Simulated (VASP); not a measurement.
**DyCu under changes of volume**

One of the cells (21.125 Å³/atom); the others are scaled copies at fixed shape and fractional positions:

```
Dy Cu
1.0
     3.48291    0.00000    0.00000
     0.00000    3.48291    0.00000
     0.00000    0.00000    3.48291
Dy Cu
1 1
Cartesian
  1.7415 1.7415 1.7415
  0.0000 0.0000 0.0000
```

* Program: VASP 6.6.1
* Functional: PBE
* Potentials or basis: VASP PAW PBE potentials, release 64 (Dy, Cu)
* Cutoff: 520 eV
* k mesh: 8 × 8 × 8
* Occupations: fermi-dirac, width 0.05 eV
* Spin: collinear spin, ferromagnetic start
* Starting moments: [5.0, 0.6] μB

```tsv
volume (Å³/atom)	energy over the lowest point (meV/atom)	pressure (GPa)	moment (μB per cell)
19.468	38.04	6.8	4.77
19.882	22.83	5.1	4.77
20.297	11.81	3.5	4.76
21.125	0.77	0.9	4.75
21.539	0.00	-0.2	4.75
21.954	?	?	?
```

**Question.** What does the run at 21.954 Å³/atom give?

**Answer.** Energy over the lowest point 1.95 meV/atom; pressure -1.2 GPa; moment 4.74 μB per cell.

Worked out: A Birch-Murnaghan fit of order 3 (a polynomial in V^(-2/3)) to the other rows has its minimum at 21.44 Å³/atom with B0 = V·E''(V) = 56 GPa and B' = 4.5. It gives 1.98 meV/atom at 21.954 Å³/atom, against the run's 1.95, and -dE/dV = -1.3 GPa, against -1.2. A straight line through the other rows of the moment, of slope -0.0112 μB per Å³/atom, extrapolates to 4.74 μB, against the run's 4.74.

Energies are extrapolated to zero smearing.

Caveats: the magnetic or orbital state may not be the lowest; without U or exact exchange the f levels are misplaced, which can close gaps and shift moments and volumes.

Time and hardware: 6 timed runs behind this (PBE equation of state; inputs of 2 atoms) took 4.4 to 6 min of wall time each (median 5.2 min), on one MPI rank of AMD EPYC 7571. Launch command: `mpirun -np 1 vasp_std > vasp.out`. The hosts were shared with other jobs, which can slow a run.
